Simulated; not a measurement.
BaLiF3:

```
Ba F Li
1.0
     3.98858    0.00000    0.00000
     0.00000    3.98858    0.00000
     0.00000    0.00000    3.98858
Ba F Li
1 3 1
Direct
  0.00000 0.00000 0.00000
  0.50000 0.00000 0.50000
  0.50000 0.50000 0.00000
  0.00000 0.50000 0.50000
  0.50000 0.50000 0.50000
```

The cell comes from a database or a generator and needn't be the stable form of this composition.

Below is the output of the program for this cell. Logs are shortened: lines on timing, memory, paths and dates and some standing lists are left out, and cuts for length are marked.

```text
Warning: RAYON_NUM_THREADS=4 ignored (pool sized by the plan → 4); use --threads N
LAPW: plane waves up to 8.227 Å⁻¹, error target 2.0e-3 eV per atom; small_component_spin mean_spin; Li in spheres of 0.885 Å, 3 of its electrons in bands, Dirac shells []; F in spheres of 1.109 Å, 7 of its electrons in bands, Dirac shells []; Ba in spheres of 1.289 Å, 28 of its electrons in bands, Dirac shells [] (how accurate: hamiltonian.pseudopotentials.lapw.basis_error, Limitations)
Engine: dft, aarch64-unknown-linux-gnu
Pseudopotentials: kind: all_electron
Pseudopotential: Ba, LAPW, valence charge 28, lapw/all_electron/scalar/gaussian/Ba, Koelling and Harmon's equation, gaussian nucleus
Pseudopotential: F, LAPW, valence charge 7, lapw/all_electron/scalar/gaussian/F, Koelling and Harmon's equation, gaussian nucleus
Pseudopotential: Li, LAPW, valence charge 3, lapw/all_electron/scalar/gaussian/Li, Koelling and Harmon's equation, gaussian nucleus
Functional definition: SPW92
  exchange = slater_x
  correlation = pw_c
Crystal: 5 atoms, lattice volume = 63.453 Å³
Basis set: ecut = 257.86097706559104 eV, 619 PW (Γ), exchange–correlation at level 2
Bands: 32, of which v1, the nominal top of the filled ones, is band 26 counted from 1 (25 counted from 0)
Symmetry: 48 space group operations
Space group: Pm-3m (ITA 221), of the structure as read, at distance tolerance 4.0e-5 Å
k-points: 20 of 343
Non-local potential: Ba, projectors of the file, none
Non-local potential: F, projectors of the file, none
Non-local potential: Li, projectors of the file, none
Initial density: superposition of atomic densities (chi_scale 0.1, normalization cell, long waves kept (reshape's long-wave potential 0.00 eV rms))
Initial wavefunctions: plane waves of lowest kinetic energy (no species holds an atomic orbital)
[... 12 lines left out ...]
SCF iter   8: F=-229526.431442 eV  HF=-229526.431442 eV  |F-HF|=2.46e-8  |Δ(HF+E_count)|=   4.61e-8  Δρ=7.46e-6  dr2=5.20e-8  ethr=4.78e-9  ⟨swp⟩=2.0  Hψ=1960  notcnv=0
SCF 1 converged in 8 iterations: F = -229526.431442 eV  dr2 = 5.20e-8
NSCF: frozen V_eff on 31 k-points
SCF converged after 8 iterations
Free energy (F): -229526.431442 eV
Harris-Foulkes:  -229526.431442 eV  (|F-HF|=2.46e-8)
Internal energy: -229526.431442 eV  (E = F + TS)
E sigma→0 (E₀):  -229526.431442 eV
Fermi energy:    9.664744 eV
--- Per-component energies (eV) ---
  E_band       = -2252.626115
  E_kinetic    = 243929.090481
  E_xc         = -6077.590931
  E_electrostatic = -467377.930992  (all electrons and nuclei)
  E_smearing   = -0.000000  (= −TS)
  E_closure    = 0.000000  (closes the sum)
  E_atoms      = -229497.070522  (free atoms, spherical and without spin; not in F)
  Σ components = -229526.431442   (vs F -229526.431442, Δ=0.00e0)
  Basis errors (estimates in eV, not in F): energy 7.5e-4 per atom: plane waves 7.3e-4 (4.1e-4 summed), levels above the bands 2.9e-75, relativity 6.0e-9, radial functions 1.8e-5, core shells 2.5e-8; eigenvalues (radial functions only) 3.0e-5; not estimated: angular momenta, meshes, grids; target (lapw.basis_error) 2.0e-3; muffin-tin radii Li 0.885 Å, F 1.109 Å, Ba 1.289 Å
--- Forces (eV/Å), atoms counted from 1 ---
  atom   1  Ba    -0.00000000    -0.00000000    -0.00000000
  atom   2  F     -0.00000000     0.00000000    -0.00000000
  atom   3  F     -0.00000000     0.00000000     0.00000000
  atom   4  F     -0.00000000     0.00000000     0.00000000
  atom   5  Li    -0.00000000     0.00000000     0.00000000
  max |Σ_I F_I| component: 3.11e-30 eV/Å
--- Stress (GPa, compression-positive) ---
       -5.938981      -0.000000      -0.000000
       -0.000000      -5.938981       0.000000
       -0.000000       0.000000      -5.938981
  P = ⅓ Tr σ = -5.9390 GPa (-59.390 kbar)
--- Band table (eV; the first three rows and the last of 20) ---
  k-point 0: bands = ["-225.9927", "-163.3739", "-163.3739", "-163.3739", "-72.5052", "-72.5052", "-72.5026", "-72.5026", "-72.5026", "-33.2923", "-17.0754", "-12.9232", "-12.5283", "-12.5283", "-2.0386", "-2.0386", "-2.0386", "4.3980", "4.3980", "4.3980", "5.4439", "5.4439", "5.4439", "6.3088", "6.3088", "6.3088", "12.8724", "12.8724", "14.2132", "16.1926", "16.1926", "16.1926"]
  k-point 1: bands = ["-225.9927", "-163.3739", "-163.3739", "-163.3739", "-72.5052", "-72.5052", "-72.5026", "-72.5026", "-72.5026", "-33.2920", "-17.0474", "-12.9421", "-12.5683", "-12.5258", "-2.0278", "-2.0007", "-2.0007", "4.3646", "4.3646", "4.4382", "5.3496", "5.4014", "5.4014", "6.1190", "6.2456", "6.2456", "13.1277", "13.2348", "14.6497", "16.2633", "16.3694", "16.3694"]
  k-point 2: bands = ["-225.9927", "-163.3739", "-163.3739", "-163.3739", "-72.5052", "-72.5052", "-72.5026", "-72.5026", "-72.5026", "-33.2912", "-16.9821", "-12.9969", "-12.6473", "-12.5201", "-2.0047", "-1.9124", "-1.9124", "4.2408", "4.2408", "4.5645", "5.1512", "5.3868", "5.3868", "5.7007", "6.0778", "6.0778", "13.7275", "14.0325", "15.9239", "16.4412", "16.7524", "16.7524"]
  k-point 19: bands = ["-225.9927", "-163.3739", "-163.3739", "-163.3739", "-72.5051", "-72.5051", "-72.5026", "-72.5026", "-72.5026", "-33.2876", "-16.7539", "-12.8178", "-12.7778", "-12.7778", "-2.6176", "-2.6176", "-2.5511", "3.6911", "5.1896", "5.3228", "5.3228", "5.9826", "5.9826", "6.1114", "6.1186", "6.1186", "14.5008", "14.5113", "14.5113", "17.6451", "17.6451", "18.2561"]
```

**Question.** What input gives this log?

**Answer.** Band structure with LDA, no spin polarisation. The files as run (others can give the same):

input.yaml
```yaml
crystal:
  lattice:
    - [3.98858164, 0.0, 0.0]
    - [0.0, 3.98858164, 0.0]
    - [0.0, 0.0, 3.98858164]
  atoms:
    - { symbol: Ba, position: [0.0, 0.0, 0.0] }
    - { symbol: F, position: [0.5, 0.0, 0.5] }
    - { symbol: F, position: [0.5, 0.5, 0.0] }
    - { symbol: F, position: [0.0, 0.5, 0.5] }
    - { symbol: Li, position: [0.5, 0.5, 0.5] }
kpoints:
  mp_grid: { grid: [7, 7, 7] }
  band_path:
    path:
      - [0.0, 0.0, 0.0]
      - [0.0, 0.5, 0.0]
      - [0.5, 0.5, 0.0]
      - [0.0, 0.0, 0.0]
      - [0.5, 0.5, 0.5]
      - [0.0, 0.5, 0.0]
    npoints: 6
scf:
  occupations: { method: fermi_dirac, width: 0.05 }
hamiltonian:
  xc: lda
  pseudopotentials: { kind: all_electron, lapw: { basis_error: 0.002 } }
output:
  forces: true
  stress: true
  eigenvalues: true
```

Potentials or basis: all-electron LAPW, scalar-relativistic.
Run with:
```console
$ dft run input.yaml --threads 4 --pin off --max-ram 12288MiB --backend cpu --events-out ev --progress --plain --runs-dir out
```

Caveat: spin-orbit coupling is left out, which moves the levels of the heavy elements.

Run time: the LDA band structure behind this (5 atoms in its input) took 4.8 s of wall time on 4 threads of Arm Neoverse V1, with a peak memory of 0.34 GiB. The host was shared, so the time is rough. The program was a development build.
